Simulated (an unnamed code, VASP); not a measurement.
# Two plane-wave programs on SiMo

INCAR

```
SYSTEM = SiMo
PREC     = Accurate       ! precision mode
ENCUT    = 520            ! plane-wave cutoff, eV
EDIFF    = 1E-6           ! SCF threshold, eV
ISMEAR   = 0              ! smearing method
SIGMA    = 0.15           ! smearing width, eV
LREAL    = .FALSE.        ! projectors in reciprocal space
LASPH    = .TRUE.         ! aspherical terms in the spheres
NELM     = 60             ! most SCF steps
ALGO     = Normal         ! electronic algorithm
ISIF     = 2              ! what is computed and relaxed
LWAVE    = .FALSE.        ! write WAVECAR
LCHARG   = .FALSE.        ! write CHGCAR
GGA      = PS             ! functional
NBANDS   = 16             ! bands
```

File KPOINTS:

```
regular mesh
0
G
  18 18 14
  0 0 0
```

Contents of POSCAR:

```
SiMo
1.0
    3.1335881619      0.0000000000      0.0000000000
   -1.5667940810      2.7137669532      0.0000000000
    0.0000000000      0.0000000000      3.5233410000
Si Mo
1 1
Direct
    0.0000000000      0.0000000000      0.0000000000
    0.3333333333      0.6666666667      0.5000000000
```

Input for the unnamed code:

```yaml
crystal:
  lattice:
    - [3.1335881619, 0.0, 0.0]
    - [-1.566794081, 2.7137669532, 0.0]
    - [0.0, 0.0, 3.523341]
  atoms:
    - { symbol: Si, position: [0.0, 0.0, 0.0] }
    - { symbol: Mo, position: [0.3333333333, 0.6666666667, 0.5] }
basis:
  ecutwfc: 420
kpoints:
  mp_grid: { grid: [18, 18, 14] }
hamiltonian:
  xc: pbesol
scf:
  occupations: { method: gaussian, width: 0.15 }
output:
  forces: true
  stress: true
  eigenvalues: true
```

The cell comes from a database or a generator and needn't be the stable form of this composition.

Alike in both runs: task single point; functional PBEsol; k mesh 18 × 18 × 14; occupations gaussian, width 0.15 eV; no spin polarisation.

|  | VASP | unnamed code |
| --- | --- | --- |
| version | VASP 6.6.1 | unnamed code |
| potentials or method | VASP PAW PBE potentials, release 64 (Si, Mo_sv) | scalar-relativistic, plane waves, PAW |
| plane-wave cutoff (eV) | 520 | 420 |
| valence electrons in the cell | 18 | 18 |

VASP gave:

```
gap on the k mesh at the Fermi level (eV)       : none
pressure (GPa)                                  : -5.7
largest component of the traceless stress (GPa) : 0.53
```

Problem. What did the unnamed code give for the same quantities?

Solution. gap on the k mesh at the Fermi level (eV): none; pressure (GPa): -6.0; largest component of the traceless stress (GPa): 0.56.

A gap of «none» marks a metal or a gap that the smearing closes.

Caveats: the PAW data sets were made with another functional, which shifts forces and pressure a little (VASP).

Time and hardware:

|  | unnamed code | VASP |
| --- | --- | --- |
| wall time | 4.4 s | not given |
| run on | 1 thread | 1 core |
| processor | not recorded | Intel Xeon 6975P-C (Granite Rapids) |
| launch command | `dft run input.yaml --threads 1 --pin off --max-ram 1228MiB --backend cpu --events-out ev --progress --plain --runs-dir out` | `mpirun -np 1 vasp_std > vasp.out` |

Each time is that of a single run on a host shared with other jobs, which can slow it. A run may also have computed things that aren't shown. The unnamed code was a development build. These times show the scale of the cost.
